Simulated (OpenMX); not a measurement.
# GaSb (F-43m) in OpenMX: further runs, part 2 of 2

OpenMX 3.8.5.

### Step 3. Single point, PBE, 28.62 Å³/atom

GaSb.dat

```
System.CurrrentDirectory             ./
System.Name                          GaSb
DATA.PATH                            ./DFT_DATA13
level.of.stdout                      1
level.of.fileout                     0
Species.Number                       2
<Definition.of.Atomic.Species
  Sb  Sb7.0-s3p2d2f1         Sb_PBE13
  Ga  Ga7.0-s3p2d2f1         Ga_PBE13
Definition.of.Atomic.Species>

Atoms.Number                         2
Atoms.SpeciesAndCoordinates.Unit     FRAC
<Atoms.SpeciesAndCoordinates
    1  Sb    0.7500000000    0.7500000000    0.7500000000   7.500  7.500
    2  Ga    0.0000000000    0.0000000000    0.0000000000   6.500  6.500
Atoms.SpeciesAndCoordinates>

Atoms.UnitVectors.Unit               Ang
<Atoms.UnitVectors
     0.0000000000    3.0590000000    3.0590000000
     3.0590000000    0.0000000000    3.0590000000
     3.0590000000    3.0590000000    0.0000000000
Atoms.UnitVectors>

scf.XcType                           GGA-PBE
scf.SpinPolarization                 off
scf.ElectronicTemperature            580.226
scf.energycutoff                     500.0
scf.maxIter                          100
scf.EigenvalueSolver                 band
scf.Kgrid                            9 9 9
scf.Mixing.Type                      rmm-diisk
scf.Init.Mixing.Weight               0.05
scf.Min.Mixing.Weight                0.001
scf.Max.Mixing.Weight                0.3
scf.Mixing.History                   25
scf.Mixing.StartPulay                8
scf.criterion                        1.0e-8
MD.Type                              nomd
```

Potentials or basis: OpenMX 2013 PBE set, Sb7.0-s3p2d2f1, Ga7.0-s3p2d2f1, fixed grid of 48 × 48 × 48 points.

Started as:

```
$ openmx GaSb.dat -nt 1 > GaSb.std
```

Results (log left out):

- Free energy: -4448.8155 eV
- Band gap on the k mesh: none (metal or under the smearing width)
- Mulliken charges: Sb +0.59; Ga -0.59 e

Caveat: Mulliken charges move with the basis; the basis of atomic orbitals isn't converged, which shifts pressures, moduli and gaps.

### Step 4. Single point, PBE, 28.05 Å³/atom (volume scaled by 0.98)

Changes to GaSb.dat since step 3:

```diff
@@ -20,5 +20,5 @@
 <Atoms.UnitVectors
-     0.0000000000    3.0590000000    3.0590000000
-     3.0590000000    0.0000000000    3.0590000000
-     3.0590000000    3.0590000000    0.0000000000
+     0.0000000000    3.0384691801    3.0384691801
+     3.0384691801    0.0000000000    3.0384691801
+     3.0384691801    3.0384691801    0.0000000000
 Atoms.UnitVectors>
@@ -28,3 +28,2 @@
 scf.ElectronicTemperature            580.226
-scf.energycutoff                     500.0
 scf.maxIter                          100
@@ -40 +39,3 @@
 MD.Type                              nomd
+scf.Ngrid                            48 48 48
+scf.energycutoff                     500.0
```

Started as:

```
$ openmx GaSb.dat -nt 1 > GaSb.std
```

It converged, with:

- Free energy: -4448.7822 eV
- Band gap on the k mesh: 0.15 eV, direct
- Mulliken charges: Sb +0.56; Ga -0.56 e

Caveat: Mulliken charges move with the basis; spin-orbit coupling is left out, which moves the levels of the heavy elements; an odd mesh through Γ misses points on the zone boundary, where band edges often lie; the basis of atomic orbitals isn't converged, which shifts pressures, moduli and gaps.

### Step 5. Single point, PBE, 29.20 Å³/atom (volume scaled by 1.02)

Changes to GaSb.dat since step 4:

```diff
@@ -20,5 +20,5 @@
 <Atoms.UnitVectors
-     0.0000000000    3.0384691801    3.0384691801
-     3.0384691801    0.0000000000    3.0384691801
-     3.0384691801    3.0384691801    0.0000000000
+     0.0000000000    3.0792588685    3.0792588685
+     3.0792588685    0.0000000000    3.0792588685
+     3.0792588685    3.0792588685    0.0000000000
 Atoms.UnitVectors>
```

Started as:

```
$ openmx GaSb.dat -nt 1 > GaSb.std
```

Results (log left out):

| Property | Result |
| --- | --- |
| Free energy | -4448.8393 eV |
| Band gap on the k mesh | none (metal or under the smearing width) |
| Mulliken charges | Sb +0.61; Ga -0.61 e |

Caveat: Mulliken charges move with the basis; the basis of atomic orbitals isn't converged, which shifts pressures, moduli and gaps.

### Step 6. Single point, PBE, 27.48 Å³/atom (volume scaled by 0.96)

Changes to GaSb.dat since step 5:

```diff
@@ -20,5 +20,5 @@
 <Atoms.UnitVectors
-     0.0000000000    3.0792588685    3.0792588685
-     3.0792588685    0.0000000000    3.0792588685
-     3.0792588685    3.0792588685    0.0000000000
+     0.0000000000    3.0176570942    3.0176570942
+     3.0176570942    0.0000000000    3.0176570942
+     3.0176570942    3.0176570942    0.0000000000
 Atoms.UnitVectors>
```

Potentials or basis: OpenMX 2013 PBE set, Sb7.0-s3p2d2f1, Ga7.0-s3p2d2f1, fixed grid of 48 × 48 × 48 points.

Started as:

```
$ openmx GaSb.dat -nt 1 > GaSb.std
```

Hardware: 1 thread of Arm Neoverse V1, shared host.

The run converged. Its results:

```yaml
Free_energy: -4448.7402 eV
Band_gap_on_the_k_mesh: 0.30 eV, direct
Mulliken_charges: Sb +0.54; Ga -0.54 e
```

Caveat: Mulliken charges move with the basis; spin-orbit coupling is left out, which moves the levels of the heavy elements; an odd mesh through Γ misses points on the zone boundary, where band edges often lie; the basis of atomic orbitals isn't converged, which shifts pressures, moduli and gaps.

### Step 7. Single point, PBE, 29.77 Å³/atom (volume scaled by 1.04)

Changes to GaSb.dat since step 6:

```diff
@@ -20,5 +20,5 @@
 <Atoms.UnitVectors
-     0.0000000000    3.0176570942    3.0176570942
-     3.0176570942    0.0000000000    3.0176570942
-     3.0176570942    3.0176570942    0.0000000000
+     0.0000000000    3.0992546163    3.0992546163
+     3.0992546163    0.0000000000    3.0992546163
+     3.0992546163    3.0992546163    0.0000000000
 Atoms.UnitVectors>
```

Started as:

```
$ openmx GaSb.dat -nt 1 > GaSb.std
```

Hardware: 1 thread of Arm Neoverse V1, shared host.

The run converged. Its results:

| Property | Result |
| --- | --- |
| Free energy | -4448.8556 eV |
| Band gap on the k mesh | none (metal or under the smearing width) |
| Mulliken charges | Sb +0.62; Ga -0.62 e |

Caveat: Mulliken charges move with the basis; the basis of atomic orbitals isn't converged, which shifts pressures, moduli and gaps.

### Step 8. Single point, PBE, 26.91 Å³/atom (volume scaled by 0.94)

Changes to GaSb.dat since step 7:

```diff
@@ -20,5 +20,5 @@
 <Atoms.UnitVectors
-     0.0000000000    3.0992546163    3.0992546163
-     3.0992546163    0.0000000000    3.0992546163
-     3.0992546163    3.0992546163    0.0000000000
+     0.0000000000    2.9965539066    2.9965539066
+     2.9965539066    0.0000000000    2.9965539066
+     2.9965539066    2.9965539066    0.0000000000
 Atoms.UnitVectors>
```

Started as:

```
$ openmx GaSb.dat -nt 1 > GaSb.std
```

The run converged. Its results:

* Free energy: -4448.6877 eV
* Band gap on the k mesh: 0.45 eV, direct
* Mulliken charges: Sb +0.51; Ga -0.51 e

Caveat: Mulliken charges move with the basis; spin-orbit coupling is left out, which moves the levels of the heavy elements; an odd mesh through Γ misses points on the zone boundary, where band edges often lie; the basis of atomic orbitals isn't converged, which shifts pressures, moduli and gaps.

### Step 9. Single point, PBE, 30.34 Å³/atom (volume scaled by 1.06)

Changes to GaSb.dat since step 8:

```diff
@@ -20,5 +20,5 @@
 <Atoms.UnitVectors
-     0.0000000000    2.9965539066    2.9965539066
-     2.9965539066    0.0000000000    2.9965539066
-     2.9965539066    2.9965539066    0.0000000000
+     0.0000000000    3.1189956238    3.1189956238
+     3.1189956238    0.0000000000    3.1189956238
+     3.1189956238    3.1189956238    0.0000000000
 Atoms.UnitVectors>
```

Potentials or basis: OpenMX 2013 PBE set, Sb7.0-s3p2d2f1, Ga7.0-s3p2d2f1, fixed grid of 48 × 48 × 48 points.

Started as:

```
$ openmx GaSb.dat -nt 1 > GaSb.std
```

The run converged. Its results:

| Quantity | Value |
| --- | --- |
| Free energy | -4448.8660 eV |
| Band gap on the k mesh | none (metal or under the smearing width) |
| Mulliken charges | Sb +0.64; Ga -0.64 e |

Caveat: Mulliken charges move with the basis; the basis of atomic orbitals isn't converged, which shifts pressures, moduli and gaps.

### Step 10. Equation of state, PBE

Potentials or basis: OpenMX 2013 PBE set, Sb7.0-s3p2d2f1, Ga7.0-s3p2d2f1, fixed grid of 48 × 48 × 48 points.

No new run: the results of the series are fitted here.

What came out:

| Property | Result |
| --- | --- |
| Equilibrium volume | 31.02 Å³/atom (rough: see the caveat) |
| Bulk modulus | 40 GPa (rough) |

Energy against volume, from the lowest point:
| volume (Å³/atom) | energy (meV/atom) |
| --- | --- |
| 26.907 | 89.14 |
| 27.480 | 62.89 |
| 28.052 | 41.90 |
| 28.625 | 25.23 |
| 29.197 | 13.33 |
| 29.770 | 5.20 |
| 30.342 | 0.00 |

Caveat: the minimum lies near or beyond the end of the volumes run; volumes in these bases differ from converged ones by about 1 %, for some elements by several; the basis of atomic orbitals isn't converged, which shifts pressures, moduli and gaps.
